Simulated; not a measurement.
## CSO: pressure against displacement

All atoms of one element of a crystal moved along a line, all else fixed, by plane-wave density functional theory with PAW datasets, free energies less that of the undisturbed cell, pressure positive in compression; scalar-relativistic. The results are calculated, by an electronic-structure code.

The cell before atoms are moved (space group R3m, No. 160):
```
cell vectors (Å)
   3.2940     1.9018     2.0235
  -3.2940     1.9018     2.0235
   0.0000    -3.8036     2.0235
atoms (fractions of the cell vectors)
C   0.79770  0.79770  0.79770
S   0.54100  0.54100  0.54100
O   0.99150  0.99150  0.99150
```

Settings of every row: functional r2SCAN; dispersion none; spin none; wave cutoff 500 eV; k mesh 6x6x6; occupations gaussian; smearing width 0.05 eV; k shift 0x0x0; start as given; moved element S; direction 0, 0, 1 Cartesian unit vector.

Limits: atoms far too close at some points of the scan; reference crystal is not relaxed; the cell comes from a prototype or a list of computed structures and needn't be the stable phase.

| row | displacement (Å) | pressure (GPa) | energy change (eV a cell) | force along direction (eV/Å summed over the moved atoms) |
| --- | --- | --- | --- | --- |
| 1 | -0.3 | -10.953 | 1.2725 | 6.16 |
| 2 | -0.225 | -9.833 | 0.823 | 5.75 |
| 3 | -0.15 | -8.056 | 0.4238 | 4.78 |
| 4 | 0 | -1.736 | 0 | 0.12 |
| 5 | 0.075 | ? | ? | ? |
| 6 | 0.15 | 10.154 | 0.707 | -11.01 |
| 7 | 0.225 | 19.19 | 1.8754 | -20.75 |
| 8 | 0.3 | 31.024 | 3.9252 | -34.75 |

Question: what pressure should row 5 give?

Worked fit of pressure. Take t = displacement, in Å. The shown rows have t = -0.3, -0.225, -0.15, 0, 0.15, 0.225, 0.3. Least squares give pressure = −1.8791 + 66.9878 × t + 131.628 × t² GPa; a straight line predicts inner rows, each left out in turn, worse (root mean square 4.2 against 1 GPa). The rows lie off it by -0.824, 0.455, 0.910, 0.143, -0.977, -0.667, 0.960 (root mean square 0.76 GPa), a smooth pattern that one more power would take up: the form is only approximate. The withheld row has t = 0.075, so the fit gives −1.8791 + 66.9878 × (0.075) + 131.628 × (0.075)² = 3.885 GPa.

The calculation gave 3.336 GPa. The fit lies 0.549 GPa (16 % of the value, 1.3 % of the column's range) above it; its largest miss of a shown row is 0.977 GPa.

The other values of row 5: energy change 0.1471 eV a cell; force along direction -4.35 eV/Å summed over the moved atoms.
